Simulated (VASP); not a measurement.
# ZrN: relaxation of the cell

ZrN, Fm-3m (no. 225), 2 atoms in the cell. PBE; PAW potentials Zr_sv, N (PBE set).

## Input

INCAR.step1:
```
SYSTEM = ZrN
PREC     = Accurate       ! precision mode
ENCUT    = 720            ! plane-wave cutoff, eV
EDIFF    = 1E-8           ! SCF threshold, eV
ISMEAR   = 1              ! smearing method
SIGMA    = 0.2            ! smearing width, eV
LREAL    = .False.        ! projectors in reciprocal space
LASPH    = .True.         ! aspherical terms in the spheres
ALGO     = Normal         ! electronic algorithm
NELM     = 120            ! most SCF steps
LWAVE    = .False.        ! write WAVECAR
LCHARG   = .False.        ! write CHGCAR
GGA      = PE             ! functional
IBRION   = 2              ! ionic algorithm
ISIF     = 3              ! what is computed and relaxed
NSW      = 60             ! ionic steps
EDIFFG   = -0.005         ! ionic threshold
KPAR     = 2             
```

INCAR.step2, as INCAR.step1 but for:
```
- IBRION = 2
- EDIFFG = -0.005
+ IBRION = 1
+ EDIFFG = -0.001
```

KPOINTS:
```
k-points
0
Gamma
  16 16 16
```

POSCAR.step1:
```
ZrN
1.0
    0.0000000000      2.3000000000      2.3000000000
    2.3000000000      0.0000000000      2.3000000000
    2.3000000000      2.3000000000      0.0000000000
Zr N
1 1
Direct
    0.5000000000      0.5000000000      0.5000000000
    0.0000000000      0.0000000000      0.0000000000
```

Commands (each step's output is kept before the next begins):
```
cat potpaw_PBE.64/Zr_sv/POTCAR potpaw_PBE.64/N/POTCAR > POTCAR
cp INCAR.step1 INCAR
cp POSCAR.step1 POSCAR
mpirun -np 2 vasp_std > vasp.out
cp CONTCAR POSCAR
cp INCAR.step2 INCAR
mpirun -np 2 vasp_std > vasp.out
```

## Result

- Volume (A^3): 24.266
- Pressure left (GPa): 0.00
- Ionic steps: 4
- SCF steps in all: 55

Ionic steps (each pass sets up its plane waves anew for its first cell):

| Pass | Step | Energy (eV) | Volume (A^3/atom) | Pressure (GPa) | SCF steps |
|---|---|---|---|---|---|
| 1 | 1 | -20.37697 | 12.1670 | -0.69 | 16 |
| 1 | 2 | -20.37668 | 12.0753 | 1.21 | 11 |
| 1 | 3 | -20.37712 | 12.1332 | 0.00 | 11 |
| 2 | 4 | -20.37704 | 12.1332 | 0.00 | 17 |

The volume after each pass is 12.1332, 12.1332 A^3/atom.

VASP 6.6.1 took 78 s on 2 cores (AMD EPYC 9R45 (Zen 5)), a shared host.
